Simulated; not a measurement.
**InP: energy along a strain**

InP, F-43m, a = 5.960 Å. The program: PBE, PAW, 420 eV, Γ-centred 10×10×10 mesh on 2 atoms, Gaussian smearing 0.05 eV; no spin polarisation. Cell vectors (Å): 0.000 2.980 2.980; 2.980 0.000 2.980; 2.980 2.980 0.000. The cell is strained by x per cent times the pattern (0 0 0 0 0 1) in the order xx yy zz yz xz xy (engineering shears), with fractional coordinates held. y is the free energy over the start, V0 = 26.465 Å³/atom. Symmetry makes y even in x. Points with a strain past 8.5 % were computed too (4) and aren't used here.

```
x (%) y (meV/atom)
-7.50         28.46
 0.00          0.00
 1.87          1.76
 3.75          7.08
 5.62             ?
```

Problem. Fit y = c2 x² + c4 x⁴ to the other rows, get the stiffness along the pattern, and predict the missing energy.

Solution. Least squares on the rows shown. y = 0.50268 x² + 5.8218×10⁻⁵ x⁴. The clamped-ion stiffness p·C·p = 2 × 5.027 eV × 160.2 / 26.465 Å³ = 61 GPa, which is C66 in these axes (C44 of the cubic crystal). At x = 5.62 the fit asked for gives 15.93 meV/atom. The run gave 15.94 meV/atom, so the fit is 0.01 meV/atom too low, a small miss on the scale of the series.

Time and hardware: 9 of the runs behind this (PBE single point; inputs of 2 atoms) needed 2.6 to 5.6 s of wall time each (median 5.2 s), on 1 to 2 threads of Arm Neoverse V1 or Intel Xeon 6975P-C (Granite Rapids). The hosts were shared with other jobs. The program was a development build.
